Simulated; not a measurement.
A plane-wave DFT run (scalar-relativistic PAW potentials unless the input names others): input and command.

```yaml
crystal:
  lattice:
    - [3.19116432, 0.0, 0.0]
    - [0.0, 3.19116432, 0.0]
    - [0.0, 0.0, 7.5048844]
  atoms:
    - { symbol: Bi, position: [0.0, 0.5, 0.1363120487] }
    - { symbol: Bi, position: [0.5, 0.0, 0.8636879513] }
    - { symbol: Br, position: [0.0, 0.5, 0.6901563221] }
    - { symbol: Br, position: [0.5, 0.0, 0.3098436779] }
    - { symbol: O, position: [0.0, 0.0, 0.0] }
    - { symbol: O, position: [0.5, 0.5, 0.0] }
basis:
  ecutwfc: 420
kpoints:
  mp_grid: { grid: [8, 8, 4] }
hamiltonian:
  xc: pbe
scf:
  occupations: { method: gaussian, width: 0.02 }
  max_iter: 80
output:
  forces: true
  eigenvalues: true
  stress: true
relax:
  adjacent_minimum: "off"
  f_tol: 0.01
  max_steps: 30
  cell: { stress_tol: 0.1, fix: [volume] }
```

```bash
dft run input.yaml --threads 1 --pin off --max-ram 2560MiB --backend cpu --events-out ev --progress --plain --runs-dir out
```

Abridged log:
```
Basis set: ecut = 420 eV, 1505 PW (Γ), exchange–correlation on 48×48×108 points (8 copies of the dense FFT grid, shifted against one another)
Bands: 34, of which v1, the nominal top of the filled ones, is band 28 counted from 1 (27 counted from 0)
Symmetry: 16 space group operations
k-points: 45 of 256
SCF iter   1: F=—  HF=-31473.878772 eV  |F-HF|=—  |Δ(HF+E_count)|=         —  Δρ=1.50e-2  dr2=3.22e-1  ethr=1.77e-3  ⟨swp⟩=9.4  Hψ=9002  notcnv=0
SCF iter   2: F=—  HF=-31473.816160 eV  |F-HF|=—  |Δ(HF+E_count)|=   6.26e-2  Δρ=8.12e-3  dr2=3.16e-2  ethr=5.75e-4  ⟨swp⟩=3.5  Hψ=2709  notcnv=0  defer=79
SCF iter   3: F=—  HF=-31473.811151 eV  |F-HF|=—  |Δ(HF+E_count)|=   5.01e-3  Δρ=3.62e-3  dr2=7.16e-3  ethr=5.65e-5  ⟨swp⟩=3.6  Hψ=2964  notcnv=0  defer=79
SCF iter   4: F=—  HF=-31473.810415 eV  |F-HF|=—  |Δ(HF+E_count)|=   7.36e-4  Δρ=5.73e-4  dr2=1.45e-4  ethr=1.28e-5  ⟨swp⟩=2.9  Hψ=3033  notcnv=0  defer=79
SCF iter   5: F=—  HF=-31473.810476 eV  |F-HF|=—  |Δ(HF+E_count)|=   6.13e-5  Δρ=1.00e-4  dr2=7.38e-6  ethr=2.59e-7  ⟨swp⟩=2.7  Hψ=2713  notcnv=0  defer=79
SCF iter   6: F=—  HF=-31473.810460 eV  |F-HF|=—  |Δ(HF+E_count)|=   1.69e-5  Δρ=2.88e-5  dr2=5.75e-7  ethr=1.32e-8  ⟨swp⟩=3.0  Hψ=3052  notcnv=0  defer=79
SCF iter   7: F=-31473.810460 eV  HF=-31473.810460 eV  |F-HF|=1.55e-8  |Δ(HF+E_count)|=   7.06e-7  Δρ=8.28e-6  dr2=4.05e-8  ethr=1.79e-10  ⟨swp⟩=14.6  Hψ=9198  notcnv=0
SCF 1 converged in 7 iterations: F = -31473.810460 eV  dr2 = 4.05e-8
relax step   1: F+E_penalty+E_count = -31473.81046032 eV  Δ(F+E_penalty+E_count) = +0.000e0 eV  max|allowed force component| = 1.699e1 eV/Å  Δτ_max = 0.0000 Å  P = +184.540 GPa  Ω = 76.426 Å³  fix = [volume]  reactions: volume +184.540 GPa (7 SCF iters, dr2 threshold 1.00e-7 eV, accepted)
Initial density: handed on by an earlier stage of this run
Initial wavefunctions: those handed on with the density
SCF iter   1: F=—  HF=-31481.200948 eV  |F-HF|=—  |Δ(HF+E_count)|=         —  Δρ=3.03e-2  dr2=4.73e-1  ethr=8.36e-4  ⟨swp⟩=1.5  Hψ=9846  notcnv=0
   ...
SCF iter   1: F=—  HF=-31486.565596 eV  |F-HF|=—  |Δ(HF+E_count)|=         —  Δρ=6.89e-5  dr2=2.19e-6  ethr=3.12e-9  ⟨swp⟩=4.0  Hψ=9182  notcnv=0
SCF iter   2: F=—  HF=-31486.565430 eV  |F-HF|=—  |Δ(HF+E_count)|=   1.67e-4  Δρ=3.33e-5  dr2=5.93e-7  ethr=3.12e-9  ⟨swp⟩=2.9  Hψ=2922  notcnv=0
SCF iter   3: F=—  HF=-31486.565430 eV  |F-HF|=—  |Δ(HF+E_count)|=   8.10e-8  Δρ=1.59e-5  dr2=1.50e-7  ethr=1.06e-9  ⟨swp⟩=3.0  Hψ=3148  notcnv=0
SCF iter   4: F=-31486.565430 eV  HF=-31486.565430 eV  |F-HF|=1.24e-10  |Δ(HF+E_count)|=   2.70e-8  Δρ=3.13e-6  dr2=4.68e-9  ethr=1.67e-10  ⟨swp⟩=6.1  Hψ=6205  notcnv=0
SCF 10 converged in 4 iterations: F = -31486.565430 eV  dr2 = 4.68e-9
relax step  10: F+E_penalty+E_count = -31486.56542977 eV  Δ(F+E_penalty+E_count) = -5.008e-5 eV  max|allowed force component| = 1.777e-3 eV/Å  Δτ_max = 0.0005 Å  P = +98.824 GPa  Ω = 76.426 Å³  energy of the carried Pulay correction = -2.539e-5 eV  fix = [volume]  reactions: volume +98.824 GPa (4 SCF iters, dr2 threshold 9.34e-8 eV, accepted)
SCF iter   1: F=—  HF=-31486.565664 eV  |F-HF|=—  |Δ(HF+E_count)|=         —  Δρ=2.41e-5  dr2=5.68e-8  ethr=3.05e-7  ⟨swp⟩=4.7  Hψ=13382  notcnv=0
SCF iter   2: F=—  HF=-31486.565490 eV  |F-HF|=—  |Δ(HF+E_count)|=   1.74e-4  Δρ=1.28e-5  dr2=1.63e-8  ethr=1.01e-10  ⟨swp⟩=4.3  Hψ=4232  notcnv=0
SCF iter   3: F=—  HF=-31486.565490 eV  |F-HF|=—  |Δ(HF+E_count)|=   4.93e-8  Δρ=1.59e-6  dr2=1.11e-9  ethr=2.92e-11  ⟨swp⟩=2.1  Hψ=2798  notcnv=0
SCF iter   4: F=-31486.565490 eV  HF=-31486.565490 eV  |F-HF|=1.46e-11  |Δ(HF+E_count)|=  2.22e-10  Δρ=5.48e-7  dr2=1.09e-10  ethr=1.00e-12  ⟨swp⟩=7.3  Hψ=7296  notcnv=0
SCF 11 converged in 4 iterations: F = -31486.565490 eV  dr2 = 1.09e-10
SCF converged after 4 iterations
Free energy (F): -31486.565490 eV
Harris-Foulkes:  -31486.565490 eV  (|F-HF|=1.46e-11)
Internal energy: -31486.565490 eV  (E = F + TS)
E sigma→0 (E₀):  -31486.565490 eV
Fermi energy:    18.629802 eV
--- Forces (eV/Å), atoms counted from 1 ---
  atom   1  Bi     0.00000000     0.00000000     0.00186002
  atom   2  Bi     0.00000000     0.00000000    -0.00186002
  atom   3  Br     0.00000000     0.00000000    -0.00052044
  atom   4  Br     0.00000000     0.00000000     0.00052044
  atom   5  O      0.00000000     0.00000000     0.00000000
  atom   6  O      0.00000000     0.00000000     0.00000000
--- Stress (GPa, compression-positive) ---
       98.833144       0.000000       0.000000
        0.000000      98.833144       0.000000
        0.000000       0.000000      98.810671
  P = ⅓ Tr σ = 98.8257 GPa (988.257 kbar)
--- Relaxed structure (9 steps of the walk, 9 accepted, 2 SCFs on fresh bases) ---
  F+E_penalty+E_count = -31486.56548983 eV   max|allowed force component| = 1.860e-3 eV/Å   (the final SCF, on the basis selected at the relaxed cell)
  cell:  # Å, volume = 76.4262 Å³
    - [3.48289776, 0.0, 0.0]
    - [0.0, 3.48289776, 0.0]
    - [0.0, 0.0, 6.30029505]
  atoms:
    - { symbol: Bi, position: [0.0, 0.49999999, 0.19293096] }
    - { symbol: Bi, position: [0.49999999, 0.0, 0.80706903] }
    - { symbol: Br, position: [0.0, 0.49999999, 0.62925982] }
    - { symbol: Br, position: [0.49999999, 0.0, 0.37074017] }
    - { symbol: O, position: [0.0, 0.0, 0.0] }
    - { symbol: O, position: [0.49999999, 0.49999999, 0.0] }
```

Question: The run was meant for a cell not far from equilibrium. Find the fault.

Answer: The fault is a lattice far too small (lattice vectors times 0.800). Setting it back cures it. The run converged all the same, with an energy at zero smearing 1.6 eV/atom above the reference's, pressure 98.83 GPa, largest force 0.002 eV/Å, gap on the mesh 2.17 eV, so convergence alone doesn't show that an input is right. A reference run of the cell with lattice vectors 3.9890 0.0000 0.0000; 0.0000 3.9890 0.0000; 0.0000 0.0000 9.3811 Å and the atoms in their places converged, and the end of its own relaxation has pressure -0.12 GPa, largest force 0.008 eV/Å, gap on the mesh 2.37 eV.

Time: 40 s on 1 thread of AMD EPYC 9R14 (Zen 4) (shared host), peak memory 0.46 GiB.